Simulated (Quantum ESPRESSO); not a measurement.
Crystal: AlAs.

```xyz
2
Lattice="0.0000 2.8304 2.8304 2.8304 0.0000 2.8304 2.8304 2.8304 0.0000" Properties=species:S:1:pos:R:3 pbc="T T T"
As    4.2456    4.2456    4.2456
Al    0.0000    0.0000    0.0000
```

| Quantity | Value |
| --- | --- |
| Program | Quantum ESPRESSO 7.5 |
| Task | phonons |
| Functional | LDA |
| Potentials or basis | GBRV 1.5 LDA |
| Cutoff | 612 eV |
| Density cutoff | 4898 eV |
| k mesh | 6 × 6 × 6, shifted |
| Occupations | fermi-dirac, width 0.05 eV |
| Spin | no spin polarisation |
| Form of the LDA correlation | PZ81 |
| Mixing beta | 0.5 |
| Most SCF iterations | 120 |
| SCF threshold | 4e-10 Ry |

The cell and the atoms were relaxed first, to 22.38 Å³/atom (a = 3.985 Å, b = 3.985 Å, c = 3.985 Å, α = 60.00°, β = 60.00°, γ = 60.00°), and the response was taken there.

The first run showed a gap, so the response started from a second, tighter run with fixed occupations.

**Question.** How polar is the lattice: what are the Born charges, the two dielectric constants and the LO-TO splitting?

**Answer.** Born charges ±2.13 e; dielectric constants 9.58 (electrons alone) and 11.52 (static); transverse and longitudinal modes at 360 and 395 cm⁻¹.

Timing: the LDA phonon run behind this took 5.4 min of wall time on one thread of Intel Xeon Platinum 8259CL (Skylake/Cascade Lake). The host was shared, so the time is rough.
